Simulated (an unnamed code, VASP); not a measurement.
**Two plane-wave programs on NiO2**

Contents of INCAR:

```
SYSTEM = NiO2
PREC     = Accurate       ! precision mode
ENCUT    = 520            ! plane-wave cutoff, eV
EDIFF    = 1E-7           ! SCF threshold, eV
ISMEAR   = -1             ! smearing method
SIGMA    = 0.05           ! smearing width, eV
LREAL    = .False.        ! projectors in reciprocal space
LASPH    = .True.         ! aspherical terms in the spheres
NELM     = 120            ! most SCF steps
ALGO     = Normal         ! electronic algorithm
ISIF     = 2              ! what is computed and relaxed
LWAVE    = .False.        ! write WAVECAR
LCHARG   = .False.        ! write CHGCAR
ISPIN    = 2              ! spin polarisation
MAGMOM   = 1 0 0          ! initial moments
LORBIT   = 11             ! projections on sites
LMAXMIX  = 4              ! l up to which the mixer works
GGA      = PE             ! functional
NBANDS   = 22             ! bands
```

File KPOINTS:

```
Automatic mesh
0
Gamma
  11 11 6
  0 0 0
```

Contents of POSCAR:

```
NiO2
1.0
    2.4697786787     -1.4255659391      0.0000000000
    2.4697786787      1.4255659391      0.0000000000
   -1.6284736829      0.0000000000      4.5848560628
Ni O
1 2
Direct
    0.0000000000      0.0000000000      0.0000000000
    0.2620000000      0.2620000000      0.7690000000
    0.7380000000      0.7380000000      0.2310000000
```

input.yaml

```yaml
crystal:
  lattice:
    - [2.4697786787, -1.4255659391, 0.0]
    - [2.4697786787, 1.4255659391, 0.0]
    - [-1.6284736829, 0.0, 4.5848560628]
  atoms:
    - { symbol: Ni, position: [0.0, 0.0, 0.0], spin: 1.0 }
    - { symbol: O, position: [0.262, 0.262, 0.769] }
    - { symbol: O, position: [0.738, 0.738, 0.231] }
hamiltonian:
  xc: pbe
  pseudopotentials: { kind: paw }
magnetization:
  spin_polarized: true
kpoints:
  mp_grid: { grid: [11, 11, 6] }
scf:
  occupations: { method: fermi_dirac, width: 0.05 }
output:
  forces: true
  stress: true
  eigenvalues: true
```

Change from the starting cell: volume scaled by 1.04.

Alike in both runs: task single point; functional PBE; k mesh 11 × 11 × 6; occupations fermi-dirac, width 0.05 eV; collinear spin, ferromagnetic start.

|  | VASP | unnamed code |
| --- | --- | --- |
| version | VASP 6.6.1 | unnamed code |
| potentials or method | VASP PAW PBE potentials, release 64 (Ni, O) | unnamed-code PAW |
| plane-wave cutoff (eV) | 520 | 420 |
| valence electrons in the cell | 22 | 30 |

```csv
,VASP,unnamed code,unnamed code less VASP
gap on the k mesh at the Fermi level (eV),0.68,0.71,+0.027
least direct gap on the mesh (eV),0.82,0.85,+0.026
pressure (GPa),-14.9,-15.4,-0.51
largest component of the traceless stress (GPa),3.48,3.38,-0.098
rms of the force components (eV/Å),0.951,0.988,+0.0363
net moment per atom (μB),0.00,0.00,0.000
```

Atom by atom the forces differ by 0.036 eV/Å (rms over components). With one functional, cell and mesh, what is left measures potentials, basis and numerics. The two sets of potentials don't hold the same shells in valence.

Caveats: forces of over 1 eV/Å show positions far from the minimum, so gaps and moduli don't describe the material at rest; an odd mesh through Γ misses points on the zone boundary, where band edges often lie (VASP); odd divisions of the mesh miss points on the zone boundary, where band edges often lie, so the gap on the mesh can be too wide (unnamed code); the pressure holds a Pulay correction of +0.8 GPa for the finite cutoff (unnamed code); the starting moments weren't kept (unnamed code).

How long it took:

- unnamed code: 15 s of wall time on 2 threads of an Intel Xeon at 2.7 GHz, started by `dft run input.yaml --threads 2 --pin off --max-ram 5120MiB --backend cpu --events-out ev --progress --plain --runs-dir out`.

Each time is that of a single run on a shared host, so it is rough. A run may also have computed things that aren't shown. The unnamed code was a development build. These times show the scale of the cost.
